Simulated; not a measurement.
# Cu3Au (Auricupride) (Pm-3m): a series of runs, part 2 of 2

## (5) Band structure, PBEsol

The input, input.yaml:

```yaml
crystal:
  lattice:
    - [3.74, 0.0, 0.0]
    - [0.0, 3.74, 0.0]
    - [0.0, 0.0, 3.74]
  atoms:
    - { symbol: Au, position: [0.0, 0.0, 0.0] }
    - { symbol: Cu, position: [0.5, 0.5, 0.0] }
    - { symbol: Cu, position: [0.5, 0.0, 0.5] }
    - { symbol: Cu, position: [0.0, 0.5, 0.5] }
hamiltonian:
  xc: pbesol
  pseudopotentials: { kind: paw, paw: { folder: soft_1 } }
kpoints:
  mp_grid: { grid: [7, 7, 7] }
  band_path:
    path:
      - [[0.0, 0.0, 0.0], [0.0, 0.5, 0.0], [0.5, 0.5, 0.0], [0.0, 0.0, 0.0], [0.5, 0.5, 0.5], [0.0, 0.5, 0.0]]
      - [[0.5, 0.5, 0.0], [0.5, 0.5, 0.5]]
    npoints: 14
scf:
  occupations: { method: fermi_dirac, width: 0.05 }
  n_extra_bands: 10
output:
  forces: true
  stress: true
  eigenvalues: true
  fatbands: false
```

Potentials or basis: built-in PAW soft_1.

On the command line:

```
$ dft run input.yaml --threads 2 --pin off --max-ram 5632MiB --backend cpu --events-out ev --progress --plain --runs-dir out
```

Log:

```text
Warning: the record states the generating functional pbe (its physics header spells it `PBE`), which answers neither for hamiltonian.xc's functional nor for the pbesol family's — results may be inconsistent (PPs are generated against a specific XC)
Warning: the record states the generating functional pbe (its physics header spells it `PBE`), which answers neither for hamiltonian.xc's functional nor for the pbesol family's — results may be inconsistent (PPs are generated against a specific XC)
Warning: RAYON_NUM_THREADS=2 ignored (pool sized by the plan → 2); use --threads N
scf.n_extra_bands = 10 over 38 filled bands (N_el = 76.0): the run solves 48 bands
Engine: dft, x86_64-unknown-linux-gnu
Pseudopotentials: kind: paw
Pseudopotential: Au, paw, valence charge 19, recommended cutoff 420 eV (normal), <dir>
Pseudopotential: Cu, paw, valence charge 19, recommended cutoff 420 eV (normal), <dir>
Functional definition: PBEsol
  exchange = pbesol_x
  correlation = pbesol_c
Crystal: 4 atoms, lattice volume = 52.314 Å³
Basis set: ecut = 420 eV, 1021 PW (Γ), exchange–correlation on 50×50×50 points (8 copies of the dense FFT grid, shifted against one another)
Bands: 48, of which v1, the nominal top of the filled ones, is band 38 counted from 1 (37 counted from 0)
Symmetry: 48 space group operations
Space group: Pm-3m (ITA 221), of the structure as read, at distance tolerance 3.7e-5 Å
k-points: 20 of 343
Non-local potential: Au, projectors of the file, l = 0: 3, l = 1: 2, l = 2: 2, l = 3: 1
Non-local potential: Cu, projectors of the file, l = 0: 3, l = 1: 2, l = 2: 3, l = 3: 1
PAW form: soft (Blöchl's): semilocal exchange-correlation on the pseudo side does not see the compensation charge
PAW frozen core: Au, regenerated for the run's functional, and the local potential with it (the file was generated under x = pbe(κ = 0.804, μ = 0.2195149727645171), c = pbe(β = 0.06672455060314922))
PAW frozen core: Cu, regenerated for the run's functional, and the local potential with it (the file was generated under x = pbe(κ = 0.804, μ = 0.2195149727645171), c = pbe(β = 0.06672455060314922))
[... 22 lines left out ...]
Harris-Foulkes:  -32775.347864 eV  (|F-HF|=9.67e-9)
Internal energy: -32775.334767 eV  (E = F + TS)
E sigma→0 (E₀):  -32775.341316 eV
Entropy (-TS):   -0.013096 eV (-3.274 meV/atom)
Fermi energy:    17.647266 eV
--- Per-component energies (eV) ---
  E_band       = -1286.116719
  E_kinetic    = 1361.249555
  E_local      = -15369.471339  (includes V_loc(G=0)·N_el)
  E_nonlocal   = 2779.630909
  E_hartree    = 6545.040260
  E_xc         = -419.943054
  E_vxc        = -527.874400  (∫ρ·V_xc dr)
  E_paw        = -14927.660666  (= ΣΔE_a)
  E_vpaw       = -2619.736477  (= ΣTr[D̂ρ^β])
  E_aug_tail   = 0.003853  (compensation charges beyond the density's cutoff)
  E_ewald      = -12745.112420
  E_core_change = 0.928135  (= ΣΔE_core)
  E_smearing   = -0.013096  (= −TS)
  E_closure    = 0.000000  (closes the sum)
  Σ components = -32775.347864   (vs F -32775.347864, Δ=0.00e0)
--- Forces (eV/Å), atoms counted from 1 ---
  atom   1  Au    -0.00000000     0.00000000    -0.00000000
  atom   2  Cu     0.00000000     0.00000000    -0.00000000
  atom   3  Cu     0.00000000    -0.00000000     0.00000000
  atom   4  Cu     0.00000000     0.00000000     0.00000000
  max |Σ_I F_I| component: 1.50e-28 eV/Å
--- Stress (GPa, compression-positive) ---
       -3.608380       0.000000       0.000000
        0.000000      -3.608380      -0.000000
        0.000000      -0.000000      -3.608380
  P = ⅓ Tr σ = -3.6084 GPa (-36.084 kbar)
--- Band table (eV; the first three rows and the last of 20) ---
  k-point 0: bands = ["-94.3970", "-94.3883", "-94.3883", "-88.4607", "-51.9487", "-51.9487", "-51.9487", "-51.9209", "-51.9209", "-51.9209", "-51.8987", "-51.8987", "-51.8987", "-39.7463", "-39.7463", "-39.7463", "7.9399", "11.2596", "11.2596", "12.1019", "12.1019", "12.1019", "13.1127", "14.5881", "14.5881", "14.5881", "15.4695", "15.4695", "16.0688", "16.1117", "16.1117", "16.2141", "16.2141", "16.2141", "16.3592", "16.3592", "16.3592", "18.8927", "18.8927", "18.8927", "23.7239", "25.2566", "25.2566", "28.6783", "28.6783", "28.6783", "30.6408", "30.6408"]
  k-point 1: bands = ["-94.3966", "-94.3886", "-94.3883", "-88.4607", "-51.9473", "-51.9473", "-51.9463", "-51.9212", "-51.9212", "-51.9209", "-51.9011", "-51.8997", "-51.8997", "-39.7471", "-39.7463", "-39.7463", "8.1857", "11.3519", "11.3745", "12.1524", "12.1619", "12.1619", "13.1711", "14.5222", "14.6361", "14.6361", "15.3843", "15.4993", "15.8193", "15.8193", "15.9891", "16.0053", "16.0643", "16.1570", "16.1570", "16.2142", "16.3588", "17.6627", "19.6143", "19.6143", "24.1747", "25.1669", "26.5041", "28.3123", "28.3980", "28.3980", "29.4534", "30.3368"]
  k-point 2: bands = ["-94.3956", "-94.3897", "-94.3883", "-88.4608", "-51.9438", "-51.9438", "-51.9397", "-51.9223", "-51.9223", "-51.9211", "-51.9079", "-51.9021", "-51.9021", "-39.7490", "-39.7464", "-39.7464", "8.8853", "11.5780", "11.5837", "12.2772", "12.3237", "12.3237", "13.3194", "14.3627", "14.7145", "14.7145", "15.0837", "15.1326", "15.1326", "15.5810", "15.6945", "15.7557", "15.8524", "15.8611", "15.8611", "15.9752", "16.2145", "16.3579", "21.0950", "21.0950", "24.5475", "24.9433", "26.8673", "26.8673", "27.4218", "27.7191", "29.7477", "31.1269"]
  k-point 19: bands = ["-94.3915", "-94.3911", "-94.3911", "-88.4607", "-51.9591", "-51.9445", "-51.9445", "-51.9445", "-51.9050", "-51.9050", "-51.9046", "-51.9001", "-51.9001", "-39.7494", "-39.7493", "-39.7493", "11.2134", "11.2905", "11.2905", "12.3299", "13.2160", "13.2160", "14.4280", "14.5629", "14.5629", "14.7858", "14.7858", "14.8614", "15.4325", "15.4998", "15.4998", "15.7858", "16.0424", "16.0424", "16.0897", "16.1353", "16.1353", "17.2431", "17.2431", "17.3000", "20.6668", "22.0352", "22.0352", "22.8145", "35.0222", "35.0222", "35.3439", "35.8716"]
```

bands.tsv:

```text
# k_distance	band_0	band_1	band_2	band_3	band_4	band_5	band_6	band_7	band_8	band_9	band_10	band_11	band_12	band_13	band_14	band_15	band_16	band_17	band_18	band_19	band_20	band_21	band_22	band_23	band_24	band_25	band_26	band_27	band_28	band_29	band_30	band_31	band_32	band_33	band_34	band_35	band_36	band_37	band_38	band_39	band_40	band_41	band_42	band_43	band_44	band_45	band_46	band_47
[... 101 lines left out ...]
6.350787	-112.038506	-112.038506	-112.038506	-106.107946	-69.608303	-69.592862	-69.592862	-69.592862	-69.550973	-69.550973	-69.550973	-69.546657	-69.546657	-57.396710	-57.396710	-57.396710	-6.449722	-6.449722	-6.449722	-5.323765	-4.374558	-4.374558	-3.129086	-3.129086	-3.129086	-2.841304	-2.841304	-2.841304	-1.561000	-1.561000	-1.561000	-1.542441	-1.542441	-1.502713	-1.502713	-1.502713	-1.100729	-1.077875	-1.077875	-1.077875	2.555831	4.209985	4.209985	4.209985	18.238615	18.238615	18.238615	18.605684
```

It took 5.5 s on 2 threads of Intel Xeon Platinum 8259CL at 2.50GHz (Skylake/Cascade Lake), shared host; peak memory 0.42 GiB.

Results:

| Quantity | Value |
| --- | --- |
| Free energy | -32775.3479 eV |
| Pressure | -3.6 GPa |
| Band gap on the k mesh | none (metal or under the smearing width) |

Levels at the corners of the path, in eV from the Fermi level:
| point | band 36 | band 37 | band 38 | band 39 | band 40 | band 41 |
| --- | --- | --- | --- | --- | --- | --- |
| Γ | -1.29 | -1.29 | 1.25 | 1.25 | 1.25 | 6.08 |
| X | -1.83 | -1.43 | -1.29 | 5.84 | 5.84 | 6.61 |
| M | -2.06 | -0.44 | -0.44 | -0.33 | 0.41 | 8.62 |
| Γ | -1.29 | -1.29 | 1.25 | 1.25 | 1.25 | 6.08 |
| R | -1.50 | -1.10 | -1.08 | -1.08 | -1.08 | 2.56 |
| X | -1.83 | -1.43 | -1.29 | 5.84 | 5.84 | 6.61 |
| M | -2.06 | -0.44 | -0.44 | -0.33 | 0.41 | 8.62 |
| R | -1.50 | -1.10 | -1.08 | -1.08 | -1.08 | 2.56 |

Caveat: spin-orbit coupling is left out, which moves the levels of the heavy elements; the PAW data sets come from PBE, with cores solved anew for the run's functional, which leaves a small shift of forces and pressure.

## (6) Overview

```csv
level,spin,k mesh,gap on the mesh (eV),pressure (GPa)
PBE,"SOC, no magnetisation",5 × 5 × 5,none,4.5
LDA,off,7 × 7 × 7,none,-9.2
LDA,"SOC, no magnetisation",5 × 5 × 5,none,-9.5
PBEsol,off,7 × 7 × 7,none,-3.6
```

Alike in all rows: task band structure; potentials or basis built-in PAW soft_1; cell as given; cutoff (eV) 420; smearing fermi-dirac 0.05 eV.

The pressure there spans -9.5 GPa (LDA) to 4.5 GPa (PBE); a positive pressure means that this level wants a larger cell, a negative one a smaller.

Caveats: the PAW data sets come from PBE, with cores solved anew for the run's functional, which leaves a small shift of forces and pressure (some runs); spin-orbit coupling is left out, which moves the levels of the heavy elements (some runs).

Absolute energies hang on the potentials; compare differences alone.
